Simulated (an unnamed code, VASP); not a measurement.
**Al2O3: VASP beside the unnamed code**

File INCAR:

```
SYSTEM = Al2O3
PREC = Accurate ; ENCUT = 520
EDIFF = 1E-7 ; ISMEAR = 0
SIGMA = 0.05 ; LREAL = .False.
LASPH = .True. ; NELM = 100
ALGO = Normal ; ISIF = 2
LWAVE = .False. ; LCHARG = .True.
GGA = CA ; LELF = .True.
LVHAR = .True. ; NBANDS = 20
```

Contents of KPOINTS:

```
Automatic mesh
0
Gamma
  9 9 9
  0 0 0
```

POSCAR

```
Al2O3
1.0
    1.5008432480      0.8665122532      5.7667137800
   -1.5008432480      0.8665122532      5.7667137800
    0.0000000000     -1.7330245065      5.7667137800
Al O
2 3
Direct
    0.8070612800      0.8070612800      0.8070612800
    0.3067396100      0.3067396100      0.3067396100
    0.9718274100      0.9718274100      0.9718274100
    0.4178758700      0.4178758700      0.4178758700
    0.1934948100      0.1934948100      0.1934948100
```

Input for the unnamed code:

```yaml
crystal:
  lattice:
    - [1.500843248, 0.8665122532, 5.76671378]
    - [-1.500843248, 0.8665122532, 5.76671378]
    - [0.0, -1.7330245065, 5.76671378]
  atoms:
    - { symbol: Al, position: [0.80706128, 0.80706128, 0.80706128] }
    - { symbol: Al, position: [0.30673961, 0.30673961, 0.30673961] }
    - { symbol: O, position: [0.97182741, 0.97182741, 0.97182741] }
    - { symbol: O, position: [0.41787587, 0.41787587, 0.41787587] }
    - { symbol: O, position: [0.19349481, 0.19349481, 0.19349481] }
basis:
  ecutwfc: 420
kpoints:
  mp_grid: { grid: [9, 9, 9] }
hamiltonian:
  xc: lda
scf:
  occupations: { method: gaussian, width: 0.05 }
output:
  forces: true
  stress: true
  eigenvalues: true
```

Measurements of this composition are mostly on another form, of space group No. 167.

Alike in both runs: task single point; functional LDA; k mesh 9 × 9 × 9; occupations gaussian, width 0.05 eV; no spin polarisation.

|  | VASP | unnamed code |
| --- | --- | --- |
| version | VASP 6.6.1 | unnamed code |
| potentials or method | VASP PAW LDA potentials, release 64 (Al, O) | scalar-relativistic, plane waves, PAW |
| plane-wave cutoff (eV) | 520 | 420 |
| valence electrons in the cell | 24 | 24 |

VASP gave:

- gap on the k mesh at the Fermi level (eV): 4.22
- least direct gap on the mesh (eV): 4.22
- pressure (GPa): -3.0
- largest component of the traceless stress (GPa): 0.91
- rms of the force components (eV/Å): 0.007

Q: What did the unnamed code give for the same quantities?

A: gap on the k mesh at the Fermi level (eV): 4.22; least direct gap on the mesh (eV): 4.22; pressure (GPa): -3.9; largest component of the traceless stress (GPa): 0.49; rms of the force components (eV/Å): 0.006.

Atom by atom the forces differ by 0.003 eV/Å (rms over components).

Caveats: an odd mesh through Γ misses points on the zone boundary, where band edges often lie. LDA gaps usually lie below the measured ones, often by a third to a half.
